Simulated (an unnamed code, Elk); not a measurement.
**Code against code: HfRu (Pm-3m)**

```
Hf Ru
1.0
     3.23300    0.00000    0.00000
     0.00000    3.23300    0.00000
     0.00000    0.00000    3.23300
Hf Ru
1 1
Direct
  0.00000 0.00000 0.00000
  0.50000 0.50000 0.50000
```

Cell and positions are as listed in the database, not relaxed. Both programs use PBEsol, scalar-relativistic bands, a 8×8×8 mesh for the density and a 16×16×16 mesh for the levels. Elk 11.2.3 with local patches: APW+lo, RKmax 7.5, extra and conduction local orbitals on the fine mesh. The unnamed code: LAPW with a basis error target of 1 meV/atom.

(1) How do the interband spectra along x compare, as means of ε₂ over windows of 3 eV (independent particles; Gaussian lines of σ = 0.15 eV in the unnamed code, Lorentzian lines of half width 0.14 eV in Elk)?

## Answers

(1) 

| window (eV) | Elk | unnamed code | unnamed code/Elk |
| --- | --- | --- | --- |
| 3 to 6 | 15.55 | 15.99 | 1.03 |
| 6 to 9 | 5.86 | 5.86 | 1.00 |
| 9 to 12 | 2.43 | 2.36 | 0.97 |
| 12 to 15 | 2.01 | 1.99 | 0.99 |
| 15 to 18 | 1.99 | 2.04 | 1.03 |

Lorentzian tails move some weight between windows, most of all next to a gap or a strong peak.

Limits of these numbers: no spin-orbit coupling on heavy atoms; these sums move with the mesh, by several per cent and more for small sheets; Fermi surface not resolved by the mesh.

Wall-clock times with 2 atoms in the input: PBEsol band structure in the unnamed code, 76 s on one thread of Intel Xeon 6975P-C (Granite Rapids). The hosts were shared with other jobs. The unnamed code was a development build.
